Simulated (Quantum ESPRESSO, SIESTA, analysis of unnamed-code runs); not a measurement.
# BP (F-43m):V_P, a ladder of methods on one cell (SIESTA and Quantum ESPRESSO), part 2 of 6

Question: at which Fermi levels does V_P in BP (F-43m) change its charge, and how much of the answer depends on the basis, the mesh and the program? The model is a cell of 54 host atoms with 1 P taken out.

SIESTA and Quantum ESPRESSO ; SIESTA numerical-orbital DFT, PBEsol, DZP basis, PseudoDojo 0.4.1 potentials converted to PSML; charged supercells in a uniform background, point-charge correction with alignment at far sites.

So far. Step 2 (Band edges): The gap at this level is 1.15 eV.

## Step 3: Relaxing each charge state

Level of this step: SIESTA numerical-orbital DFT, PBEsol, DZP basis, PseudoDojo 0.4.1 potentials converted to PSML; relaxation of all atoms of a defect supercell (SIESTA).

Each state starts from the atoms near the defect displaced at random, so that no symmetry of the ideal site is imposed. An odd electron count needs spin polarisation, and the total moment is held fixed to keep the state apart from its neighbours in spin. Basis functions without a nucleus stand at the vacant site, for electrons that may collect there. Charge 0 is shown in full.

defect.fdf

```
SystemName                      B27P26
SystemLabel                     defect
NumberOfSpecies                 3
NumberOfAtoms                   54
%block ChemicalSpeciesLabel
  1    5 B
  2   15 P
  3  -15 P_ghost
%endblock ChemicalSpeciesLabel
LatticeConstant                 1.0 Ang
%block LatticeVectors
    -0.000009000     6.831351000     6.831351000
     6.831351000    -0.000009000     6.831351000
     6.831351000     6.831351000    -0.000009000
%endblock LatticeVectors
AtomicCoordinatesFormat         Fractional
%block AtomicCoordinatesAndAtomicSpecies
    -0.000001244    -0.000001244    -0.000001244  1
     0.250001226     0.250001226     0.250001226  2
    -0.001826887    -0.005113023     0.336948111  1
     0.251180308     0.245305117     0.581633143  2
     0.002617757     0.003170529     0.660616890  1
     0.244900013     0.253014998     0.914857959  2
    -0.004194785     0.332128388     0.005857337  1
     0.245772904     0.588095799     0.247197011  2
    -0.000001244     0.333332089     0.333332089  1
    -0.006099387     0.336540965     0.667132208  1
     0.253730691     0.577291296     0.918306316  2
     0.003847574     0.665093129    -0.005244001  1
     0.247130975     0.921768910     0.251786162  2
    -0.005212181     0.671800153     0.333214832  1
     0.248432993     0.917578107     0.588666881  2
     0.000217350     0.672037808     0.665994878  1
     0.250001226     0.916667893     0.916667893  2
     0.333332089    -0.000001244    -0.000001244  1
     0.583334559     0.250001226     0.250001226  2
     0.333777877     0.003743330     0.327327280  1
     0.581986664     0.256131858     0.582111908  2
     0.333332089    -0.000001244     0.666665422  1
     0.583334559     0.250001226     0.916667893  2
     0.334011777     0.334528586    -0.005935183  1
     0.580425078     0.587550254     0.252986824  2
     0.332799453     0.329644783     0.339365492  1
     0.584919859     0.577729162     0.587748381  2
     0.329135841     0.339203368     0.666036749  1
     0.583334559     0.583334559     0.916667893  2
     0.333332089     0.666665422    -0.000001244  1
     0.583334559     0.916667893     0.250001226  2
     0.331161763     0.664192074     0.331656359  1
     0.583334559     0.916667893     0.583334559  2
     0.332672297     0.665039783     0.672701038  1
     0.583334559     0.916667893     0.916667893  2
     0.666665422    -0.000001244    -0.000001244  1
     0.916667893     0.250001226     0.250001226  2
     0.666665422    -0.000001244     0.333332089  1
     0.916667893     0.250001226     0.583334559  2
     0.666665422    -0.000001244     0.666665422  1
     0.916667893     0.250001226     0.916667893  2
     0.666665422     0.333332089    -0.000001244  1
     0.916667893     0.583334559     0.250001226  2
     0.661003705     0.332546745     0.336314323  1
     0.920043173     0.580424536     0.579003053  2
     0.662263531     0.331071224     0.668141225  1
     0.917661658     0.578003700     0.921553025  2
     0.666665422     0.666665422    -0.000001244  1
     0.916667893     0.916667893     0.250001226  2
     0.664740596     0.669776592     0.337182035  1
     0.921481392     0.918950811     0.579855288  2
     0.666665422     0.666665422     0.666665422  1
     0.916667893     0.916667893     0.916667893  2
     0.250001226     0.583334559     0.583334559  3
%endblock AtomicCoordinatesAndAtomicSpecies
%block kgrid.MonkhorstPack
    2   0   0  0.50
    0   2   0  0.50
    0   0   2  0.50
%endblock kgrid.MonkhorstPack
XC.Functional                   GGA
XC.Authors                      PBEsol
PAO.BasisSize                   DZP
PAO.EnergyShift                 0.005 Ry
Mesh.Cutoff                     300 Ry
Spin                            polarized
%block DM.InitSpin
    16   0.200
    27   0.200
    28   0.200
    32   0.200
    34   0.200
%endblock DM.InitSpin
Spin.Fix                        true
Spin.Total                      1.0
OccupationFunction              FD
ElectronicTemperature           0.01 eV
MaxSCFIterations                150
SCF.MustConverge                true
SCF.Mixer.Method                Pulay
SCF.Mixer.Weight                0.1
SCF.Mixer.History               10
SCF.DM.Tolerance                3.0e-4
SCF.H.Tolerance                 3.0e-3 eV
WriteForces                     true
Charge.Mulliken                 end
SaveRho                         true
SaveElectrostaticPotential      true
Charge.Hirshfeld                end
Charge.Voronoi                  end
MD.TypeOfRun                    Broyden
MD.Steps                        90
MD.MaxForceTol                  0.04 eV/Ang
MD.MaxDispl                     0.15 Ang
WriteCoorStep                   true
AtomCoorFormatOut               Fractional
%block Geometry.Constraints
  atom [54]
%endblock Geometry.Constraints
```

Command:

```console
> OMP_NUM_THREADS=1 siesta defect.fdf > defect.out
```

Log:

```text
Version         : 5.4.2

                           ***********************
                           *  WELCOME TO SIESTA  *
                           ***********************

[...]
reinit: Reading from file defect.fdf

reinit: -----------------------------------------------------------------------
reinit: System Name: B27P26
reinit: -----------------------------------------------------------------------
reinit: System Label: defect
reinit: -----------------------------------------------------------------------

[...]
initatom: Reading input for the pseudopotentials and atomic orbitals ----------
Species number:   1 Atomic number:    5 Label: B
Species number:   2 Atomic number:   15 Label: P
Species number:   3 Atomic number:  -15 Label: P_ghost (floating PAOs)

[... pseudopotential checks and orbital generation ...]

prinput: Basis input

PAO.BasisType split

%block ChemicalSpeciesLabel
    1    5 B                       # Species index, atomic number, species label
    2   15 P                       # Species index, atomic number, species label
    3  -15 P_ghost                 # Species index, atomic number, species label
%endblock ChemicalSpeciesLabel

%block PAO.Basis                 # Define Basis set
# WARNING: This information might be incomplete!
B                     2                    # Species label, number of l-shells
 n=2   0   2                         # n, l, Nzeta
   5.715      3.824
   1.000      1.000
 n=2   1   2 P   1                   # n, l, Nzeta, Polarization, NzetaPol
   7.067      4.748
   1.000      1.000
P                     2                    # Species label, number of l-shells
 n=3   0   2                         # n, l, Nzeta
   5.233      3.525
   1.000      1.000
 n=3   1   2 P   1                   # n, l, Nzeta, Polarization, NzetaPol
   6.628      4.520
   1.000      1.000
P_ghost               2                    # Species label, number of l-shells
 n=3   0   2                         # n, l, Nzeta
   5.233      3.525
   1.000      1.000
 n=3   1   2 P   1                   # n, l, Nzeta, Polarization, NzetaPol
[...]
%endblock PAO.Basis

prinput: ----------------------------------------------------------------------

coor:   Atomic-coordinates input format  =     Fractional

[...]
siesta: System type = bulk

initatomlists: Number of atoms, orbitals, and projectors:     54   702   684

[... echo of the settings ...]

siesta: k-grid: Number of k-points = 4
siesta: k-points from Monkhorst-Pack grid
siesta: k-cutoff (effective) =     9.661 Ang
siesta: k-point supercell and displacements
siesta: k-grid:     2     0     0      0.500
siesta: k-grid:     0     2     0      0.500
siesta: k-grid:     0     0     2      0.500

diag: Algorithm                                     = D&C
diag: Absolute tolerance                            =  0.100E-15
diag: Orthogonalization factor                      =  0.100E-05

superc: Internal auxiliary supercell:     3 x     3 x     3  =      27
superc: Number of atoms, orbitals, and projectors:   1458  18954  18468

siesta: Constraint (1): pos
  [ 54 ]

                     ====================================
                        Begin Broyden opt. move =      0
                     ====================================

[...]
superc: Internal auxiliary supercell:     3 x     3 x     3  =      27
superc: Number of atoms, orbitals, and projectors:   1458  18954  18468

outcell: Unit cell vectors (Ang):
       -0.000009    6.831351    6.831351
        6.831351   -0.000009    6.831351
        6.831351    6.831351   -0.000009

outcell: Cell vector modules (Ang)   :    9.660989    9.660989    9.660989
outcell: Cell angles (23,13,12) (deg):     60.0001     60.0001     60.0001
outcell: Cell volume (Ang**3)        :    637.6034
[...]
Initializing Density Matrix...

[...]
DM filled with atomic data (user-defined):

InitMesh: MESH = 90 x 90 x 90 = 729000
InitMesh: Mesh cutoff (required, used) =   300.000   359.778 Ry

[...]
iscf     Eharris(eV)        E_KS(eV)     FreeEng(eV)     dDmax     Ef_up Ef_dn(eV) dHmax(eV)
   scf:    1    -6910.117756    -7051.439261    -7051.439275  0.923360 -4.844632 -5.436495  2.708791
[...]
scf:    2    -7060.589659    -7056.182240    -7056.182254  0.015392 -4.762982 -5.348946  2.085695
[...]
scf:    3    -7067.172104    -7063.316948    -7063.316962  0.040769 -4.509325 -5.072042  0.566439
[...]
scf:    4    -7063.491034    -7063.457190    -7063.457203  0.011773 -4.462356 -4.984066  0.295529
[...]
scf:    5    -7063.532543    -7063.497020    -7063.497033  0.001748 -4.459402 -4.972461  0.207466
[...]
scf:    6    -7063.568524    -7063.537085    -7063.537098  0.008009 -4.437971 -4.915444  0.062572
[...]
scf:    7    -7063.543283    -7063.540903    -7063.540916  0.000709 -4.441182 -4.909918  0.038464
[...]
scf:    8    -7063.541919    -7063.541472    -7063.541485  0.000500 -4.441234 -4.898851  0.021681
[...]
scf:    9    -7063.541652    -7063.541570    -7063.541583  0.000217 -4.442309 -4.895088  0.008555
[...]
scf:   10    -7063.541656    -7063.541618    -7063.541631  0.000110 -4.443191 -4.892464  0.006462
[...]
spin moment: {S} , |S| = {        0.0        0.0    1.00000 }     1.00000

[...]
scf:    1    -7064.438846    -7064.520284    -7064.520286  0.010689 -4.379463 -4.931058  0.151964
[...]
scf:    2    -7064.408084    -7064.486926    -7064.486928  0.002000 -4.333276 -4.876267  0.503830
[...]
scf:    3    -7064.530303    -7064.522862    -7064.522864  0.001588 -4.369357 -4.917290  0.011564
[...]
scf:    4    -7064.522902    -7064.522886    -7064.522888  0.000057 -4.368591 -4.917370  0.005626
[...]
scf:    5    -7064.522896    -7064.522892    -7064.522894  0.000050 -4.367898 -4.917444  0.001276
     spin moment: {S} , |S| = {        0.0        0.0    1.00000 }     1.00000

SCF Convergence by DM+H criterion
[...]
SCF cycle converged after 5 iterations

[...]
siesta: E_KS(eV) =            -7064.5229

siesta: Atomic forces (eV/Ang):
     1    0.002849   -0.011532   -0.006054
     2    0.008173    0.003120    0.014104
     3   -0.008680    0.007585   -0.003389
     4    0.001243    0.009951   -0.001067
     5    0.007350    0.001919   -0.003563
     6   -0.007405    0.002464    0.004059
     7   -0.000118    0.008100   -0.000582
     8   -0.005151    0.002736   -0.000838
     9   -0.003871    0.003675    0.006419
    10    0.004437    0.005170    0.006329
[...]
50   -0.000195    0.003066    0.001087
    51    0.006319   -0.002161   -0.000411
    52   -0.009840   -0.010285   -0.003450
    53    0.007976   -0.006034   -0.003688
    54    0.000057    0.000325    0.000630
   Tot   -0.001465    0.001754    0.001410
   Max    0.027612
   Res    0.006616    sqrt( Sum f_i^2 / 3N )
   Max    0.027612    constrained

Stress tensor Voigt[x,y,z,yz,xz,xy] (kbar):        6.92        6.75        6.69        1.91        1.99        1.72
[...]
outcoor: Relaxed atomic coordinates (fractional):
   -0.00039655    0.00014410    0.00015070   1       1  B
    0.24905839    0.24995206    0.25011099   2       2  P
   -0.00094422    0.00058963    0.33336892   1       3  B
    0.24825955    0.25358639    0.58245302   2       4  P
   -0.00032925   -0.00005147    0.66702195   1       5  B
    0.24826023    0.25330678    0.91530944   2       6  P
   -0.00106859    0.33351194    0.00024375   1       7  B
    0.24835809    0.58277842    0.25307662   2       8  P
   -0.00093937    0.33353680    0.33354030   1       9  B
   -0.00094499    0.33330974    0.66697612   1      10  B
    0.24896507    0.58260068    0.91570176   2      11  P
   -0.00047401    0.66692676    0.00020221   1      12  B
    0.24839721    0.91570078    0.25288972   2      13  P
   -0.00085374    0.66726262    0.33330933   1      14  B
    0.24912004    0.91571267    0.58271123   2      15  P
   -0.01338528    0.67093662    0.67108642   1      16  B
    0.24956392    0.91681516    0.91658139   2      17  P
    0.33255843    0.00054105    0.00016391   1      18  B
    0.58227794    0.25031255    0.25034801   2      19  P
[...]
0.58050939    0.25360057    0.58308221   2      21  P
[...]
0.66539954    0.33366355    0.33374887   1      44  B
    0.91937806    0.58256596    0.58255437   2      45  P
    0.66599596    0.33349006    0.66724290   1      46  B
    0.91905765    0.58276982    0.91527995   2      47  P
    0.66632847    0.66661752    0.00053009   1      48  B
    0.91614440    0.91696565    0.25010611   2      49  P
    0.66599018    0.66723491    0.33348578   1      50  B
    0.91921876    0.91520436    0.58271073   2      51  P
    0.66675334    0.66680112    0.66682826   1      52  B
    0.91646792    0.91658430    0.91670877   2      53  P
    0.25000123    0.58333456    0.58333456   3      54  P_ghost

[...]
siesta: Final energy (eV):
siesta:  Band Struct. =   -2517.390999
siesta:       Kinetic =    3250.384229
siesta:       Hartree =     524.124935
[...]
siesta:         Exch. =   -2071.662729
siesta:         Corr. =    -282.005301
[...]
siesta:   Exch.-corr. =   -2353.668030
siesta:  Ion-electron =   -4156.620985
siesta:       Ion-ion =   -4328.743041
[...]
siesta:         Total =   -7064.522892
siesta:      Fermi_up =      -4.367898
siesta:      Fermi_dn =      -4.917444

siesta: Stress tensor (static) (eV/Ang**3):
siesta:     0.004318    0.001073    0.001244
siesta:     0.001074    0.004214    0.001192
siesta:     0.001244    0.001192    0.004177

siesta: Cell volume =        637.603445 Ang**3

siesta: Pressure (static):
siesta:                Solid            Molecule  Units
siesta:          -0.00004614         -0.00004527  Ry/Bohr**3
siesta:          -0.00423620         -0.00415690  eV/Ang**3
siesta:          -6.78714375         -6.66008466  kBar

[...]
mulliken: Qtot =      106.000

[...]
mulliken: Qtot =      105.000

Mulliken Atomic Populations:
Atom #   charge [q] valence [e]      Sz [e]  Species
     1    -0.477869    3.477869    0.003060  B
     2     0.476279    4.523721   -0.000681  P
     3    -0.474598    3.474598    0.003683  B
     4     0.499287    4.500713    0.013956  P
     5    -0.475280    3.475280    0.002568  B
     6     0.496281    4.503719    0.014388  P
     7    -0.474585    3.474585    0.003623  B
     8     0.499677    4.500323    0.014113  P
     9    -0.487879    3.487879    0.001730  B
    10    -0.475672    3.475672    0.001796  B
    11     0.500512    4.499488    0.012559  P
    12    -0.475258    3.475258    0.002557  B
    13     0.496627    4.503373    0.014426  P
    14    -0.475753    3.475753    0.001827  B
    15     0.499857    4.500143    0.012542  P
    16    -0.463967    3.463967    0.175029  B
    17     0.479208    4.520792   -0.001986  P
    18    -0.451560    3.451560    0.019480  B
    19     0.476347    4.523653    0.000457  P
[...]
21     0.496097    4.503903    0.014360  P
[...]
44    -0.474470    3.474470    0.003670  B
    45     0.499675    4.500325    0.014037  P
    46    -0.475506    3.475506    0.002556  B
    47     0.496666    4.503334    0.014433  P
    48    -0.451564    3.451564    0.019599  B
    49     0.476531    4.523469    0.000448  P
    50    -0.475315    3.475315    0.002618  B
    51     0.496269    4.503731    0.014352  P
    52    -0.449305    3.449305    0.018322  B
    53     0.476324    4.523676    0.001028  P
    54     4.999737    0.000263    0.003691  P_ghost
 Total     5.000000                1.000000

[...]
Job completed
```

The steps and moves of this run count from the displaced start.

The steps of the relaxation:

```csv
step,energy less that of the first step (eV),largest force (eV/Å)
0,0.0000,2.0734
1,-0.7038,0.8351
2,-0.8783,0.4904
3,-0.9211,0.3921
4,-0.9479,0.2990
5,-0.9697,0.1840
6,-0.9797,0.0747
7,-0.9812,0.0344
```

The atoms that moved most (Å):

```csv
atom,dx,dy,dz,length
B28,-0.088,0.083,-0.075,0.142
B16,0.027,-0.058,-0.100,0.119
B34,0.050,0.042,0.093,0.114
B32,-0.030,-0.042,0.090,0.104
P4,0.062,-0.014,0.037,0.074
P15,-0.053,-0.036,-0.008,0.065
P8,0.004,0.058,-0.019,0.061
P27,0.003,-0.053,0.016,0.055
```

Neighbours of the ideal centre at the end:

```csv
atom,distance (Å)
B28,2.068
B16,2.078
B32,2.079
B34,2.108
P21,3.189
P25,3.193
P6,3.198
P4,3.198
P51,3.201
P8,3.201
P45,3.202
P13,3.202
P47,3.202
P11,3.202
P15,3.204
P27,3.204
```

Energies on the run's own zero. States near gap, by row:

```csv
spin,k,band,energy (eV),filled by count
up,0,102,-6.718,1
up,0,103,-6.616,1
up,0,104,-5.959,1
up,0,105,-5.958,1
up,0,106,-4.47,1
up,0,107,-4.088,0
up,0,108,-4.083,0
up,0,109,-3.771,0
up,0,110,-3.769,0
up,1,102,-6.764,1
up,1,103,-6.473,1
up,1,104,-6.223,1
up,1,105,-6.142,1
up,1,106,-4.962,1
up,1,107,-4.255,0
up,1,108,-4.14,0
up,1,109,-3.909,0
up,1,110,-3.115,0
down,0,101,-6.7,1
down,0,102,-6.623,1
down,0,103,-6.517,1
down,0,104,-5.932,1
down,0,105,-5.931,1
down,0,106,-4.204,0
down,0,107,-3.92,0
down,0,108,-3.918,0
down,0,109,-3.733,0
down,1,101,-6.843,1
down,1,102,-6.75,1
down,1,103,-6.434,1
down,1,104,-6.202,1
down,1,105,-5.881,1
down,1,106,-4.62,0
down,1,107,-3.982,0
down,1,108,-3.875,0
down,1,109,-3.802,0
```

Spin density in the ac plane at fractional y = 0.583, through the centre, with atoms of P within 0.45 Å of it.

Values in units of 1e-2 e/Å³, 13 rows by 16 columns, each cell a mean:
```
 0.0  0.0  0.0  0.0  0.3  0.3  0.2  0.0  0.0  0.0  0.0  0.1  0.1  0.0  0.0  0.0
 0.0  0.0  0.0  0.0  0.0  0.1  0.1  0.0  0.0  0.0  0.0  0.0  0.0  0.2  0.2 -0.2
 0.7  0.6  0.2  0.4  0.6  0.3  0.3  0.2  0.0  0.0  0.0  0.0  0.0  0.2  0.3 -0.1
 2.6  2.9  0.8  0.4  1.7  2.5  0.7  0.3  0.2  0.1  0.3  0.3  0.1  0.1  0.3  0.2
 1.8  3.8  1.6  0.3  0.7  2.6  2.3  0.4  0.0  0.1  0.5  0.8  0.6  0.2  0.1  0.0
 0.2  1.0  0.9  0.4  0.2  0.4  0.8  0.6  0.1  0.0  0.3  0.3  0.3  0.4  0.1 -0.1
 0.0  0.1  0.2  0.6  1.2  1.2  0.6  0.2  0.0  0.0  0.0  0.0  0.0  0.1  0.0  0.0
 0.1  0.1  0.1  0.5  2.1  4.2  2.6  0.6  0.1  0.0  0.1  0.1  0.0  0.0  0.0  0.0
 0.0  0.1  0.0  0.0  0.3  1.5  1.6  0.5 -0.1  0.0  0.1  0.1  0.0  0.0  0.0  0.0
 0.0  0.0  0.0  0.0  0.0  0.1  0.3  0.1  0.0  0.0  0.0  0.0  0.0  0.0  0.0  0.0
 0.0  0.0  0.0  0.3  0.4  0.1  0.2  0.3  0.3  0.1  0.1  0.1  0.0  0.0  0.0  0.0
 0.0  0.0  0.0  0.2  0.6  0.4  0.1  0.0  0.0  0.0  0.4  0.7  0.3  0.0  0.0  0.0
 0.1  0.1  0.0  0.2  0.6  0.7  0.3  0.0  0.0  0.0  0.2  0.9  0.7  0.2  0.0  0.1
```
Columns run along a (9.7 Å), rows up along c (9.7 Å). Atoms in or near the plane, at fractional coordinates: P at (0.25, 0.25), P at (0.25, 0.92), P at (0.58, 0.25), P at (0.58, 0.58), P at (0.58, 0.92), P at (0.92, 0.25), P at (0.92, 0.58), P at (0.92, 0.92).

Electrostatic potential energy in the ac plane at fractional y = 0.583, through the centre, with atoms of P within 0.45 Å of it. With pseudopotentials it is smooth inside the atoms' cores, unlike the true potential.

Values in eV, 13 rows by 16 columns, each cell a mean:
```
-12  -9 -20 -71 -61 -17  -9 -12 -54 -76 -29 -10  -9 -32 -78 -46
-20  -5  -8 -42 -74 -32  -7  -5 -25 -68 -50 -11  -4 -13 -56 -69
-11  -4  -2  -5 -14 -14  -6  -3  -4 -11 -15  -8  -4  -4  -8 -16
-14  -6  -1  -1  -4 -12 -11  -7  -9  -8 -13 -14  -7  -8  -8 -11
-12  -7  -2  -1  -1  -5 -10 -13 -45 -50 -17 -13 -10 -29 -57 -28
-18  -4  -1  -1  -1  -1  -2  -7 -40 -87 -51 -10  -5 -20 -76 -76
-15  -4  -2  -1  -1  -2  -1  -2  -7 -23 -25  -9  -4  -5 -16 -29
-12  -6  -5  -5  -5  -9  -6  -4  -5  -6 -12 -10  -5  -5  -5 -10
-16 -12 -17 -36 -21 -13 -13 -12 -32 -29 -14 -16 -10 -23 -33 -15
-13  -6 -17 -74 -82 -25  -8 -10 -53 -91 -42  -9  -7 -30 -88 -64
-17  -5  -5 -21 -47 -26  -7  -4 -13 -42 -37 -10  -4  -8 -33 -48
-10  -5  -4  -4  -8 -11  -6  -4  -4  -7 -11  -8  -4  -4  -5 -10
-17 -11 -11 -16 -11 -16 -14  -9 -16 -13 -13 -16  -9 -13 -15 -11
```
Columns run along a (9.7 Å; values clipped at the 3rd and 97th percentile), rows up along c (9.7 Å). Atoms in or near the plane, at fractional coordinates: P at (0.25, 0.25), P at (0.25, 0.92), P at (0.58, 0.25), P at (0.58, 0.58), P at (0.58, 0.92), P at (0.92, 0.25), P at (0.92, 0.58), P at (0.92, 0.92).

The states that were run, at 2×2×2 shifted by half a step, on 1 MPI rank of Arm Neoverse V2, shared host:

```csv
charge,moment (μB),outcome,structures computed,largest displacement of a host atom from its site (Å),lowest empty less highest filled level (eV)
+1,0,converged,8,0.16,0.99
−1,0,converged,8,0.14,0.23
0,1,converged,8,0.14,-0.15
```

At charge 0 filled and empty levels, counted over both spins and all k-points, touch or overlap: the last carrier shares a level or a band, or the held moment keeps an electron of one spin above an empty level of the other.

Against the host's sites the lattice moves most at charge +1 (0.16 Å); the smallest move among the states is 0.14 Å.

[end of part 2 of 6]

[Logs are printed without paths, hosts, clocks, repeated set-up lines and the standing remarks that a program may print on its own settings, such as how far it seeks lower states.]

[Hosts, paths, dates, database ids (printed as entryN), source tags and the programs' standing remarks are cut or masked in the printed files.]

[For some hosts the program warned that the k-mesh of the response run may be too coarse for force constants and the static dielectric constant; such warnings are not shown here.]

[Charge tables in the logs are Mulliken or Hirshfeld populations, whose sizes and signs can differ; where basis functions stand at a vacancy, SIESTA counts their charge against the missing atom's valence.]

[In relaxation paths of CP2K, step 0 can be the structure after the first move, since the trajectory file begins there, and the last row can be the final structure solved once more.]

[This study's Quantum ESPRESSO runs used version 7.5.]
